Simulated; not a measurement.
# AgBr: energy along a strain

AgBr, Fm-3m, a = 5.772 Å (as given, not relaxed at this level: -4.8 GPa). The program: LDA, PAW, 420 eV, Γ-centred 10×10×10 mesh on 2 atoms, Gaussian smearing 0.03 eV; no spin polarisation. Cell vectors (Å): 0.000 2.886 2.886; 2.886 0.000 2.886; 2.886 2.886 0.000. The cell is strained by x per cent times the pattern (0 0 1 0 0 0) in the order xx yy zz yz xz xy (engineering shears), with fractional coordinates held. y is the free energy over the start, V0 = 24.039 Å³/atom.

```tsv
x (%)	y (meV/atom)
-2.00	-13.00
-1.50	-10.06
-1.00	-6.90
-0.50	-3.54
0.00	0.00
0.50	3.71
1.00	7.58
1.50	11.58
1.75	13.63
2.00	?
```

Fit y = c1 x + c2 x² + c3 x³ to the other rows, get the stiffness along the pattern, and predict the missing energy.

Least squares on the rows shown. y = 7.2596 x + 0.33837 x² − 0.020639 x³. The clamped-ion stiffness p·C·p = 2 × 3.384 eV × 160.2 / 24.039 Å³ = 45 GPa, which is C33 in these axes (C11 of the cubic crystal) (second derivative at the start, which stands under stress). At x = 2.00 the fit asked for gives 15.71 meV/atom. The run gave 15.71 meV/atom, the same to the digits shown.

Run times: 10 of the runs behind this (LDA single point; inputs of 2 atoms) took 0.9 to 1.8 s of wall time each (median 1.7 s), on one thread (processor not recorded). Launch command: `dft run input.yaml --threads 1 --pin off --max-ram 1228MiB --backend cpu --events-out ev --progress --plain --runs-dir out`. The program was a development build.
